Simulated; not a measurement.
Crystal: Ga2O3.

```
Ga O
1.0
     2.58793    1.46547    4.36517
    -2.35919    1.54186    4.21337
     0.18053   -3.38036    4.40910
Ga O
4 6
Direct
  0.32497 0.37031 0.35198
  0.14725 0.14440 0.13974
  0.64084 0.65814 0.63337
  0.84656 0.85934 0.85638
  0.55723 0.95958 0.24782
  0.24925 0.55421 0.94763
  0.95847 0.24755 0.54997
  0.44957 0.04090 0.75391
  0.74629 0.43623 0.08054
  0.07956 0.72935 0.43867
```

| Item | Value |
| --- | --- |
| Program | unnamed code |
| Task | relaxation of cell and atoms |
| Functional | RPBE |
| Potentials or basis | built-in PAW |
| Cutoff | 420 eV (not typed: the program's choice for these potentials) |
| k mesh | 7 × 7 × 6 |
| Occupations | fermi-dirac, width 0.05 eV |
| Spin | no spin polarisation |

At the start: volume 10.44 Å³/atom.

Problem. How do energy, volume and symmetry change on relaxing?

Solution. It ends after 10 steps and the volume is 10.32 Å³/atom (-1.1 %); space group R-3c (No. 167, to 0.05 Å).

The path:
```csv
step,energy change (eV),largest force (eV/Å),volume (Å³)
1,0.0000,5.1014,104.41
2,-1.1419,3.0137,105.36
3,-1.8197,0.0633,103.28
4,-1.8256,0.0277,102.79
5,-1.8254,0.0076,102.90
6,-1.8636,0.0129,102.90
7,-1.8655,0.0031,103.21
8,-1.8672,0.0029,103.21
9,-1.8672,0.0001,103.21
10,-1.8672,0.0001,103.21
```

Final structure:
```
Ga O
1.0
     2.54926    1.47179    4.58503
    -2.54906    1.47188    4.58477
     0.00019   -2.94351    4.58493
Ga O
4 6
Direct
  0.35572 0.35570 0.35571
  0.14428 0.14429 0.14429
  0.64428 0.64430 0.64429
  0.85572 0.85571 0.85571
  0.55339 0.94662 0.25000
  0.25000 0.55339 0.94661
  0.94661 0.25000 0.55338
  0.44661 0.05338 0.75000
  0.75000 0.44661 0.05339
  0.05339 0.75000 0.44662
```

Caveat: the plane-wave basis is chosen anew once the cell has moved, so the energies of steps on either side of that aren't comparable; the pressure holds a Pulay correction of +0.7 GPa for the finite cutoff; the PAW data sets come from PBE, with cores solved anew for the run's functional, which leaves a small shift of forces and pressure.

The RPBE cell relaxation behind this (10 atoms in its input) took 3.9 min (wall time) on 4 threads of Arm Neoverse V2, with a peak memory of 0.94 GiB. Command: `dft run input.yaml --threads 4 --pin off --max-ram 11264MiB --backend cpu --events-out ev --progress --plain --runs-dir out`. The host was shared, so the time is rough. The program was a development build.
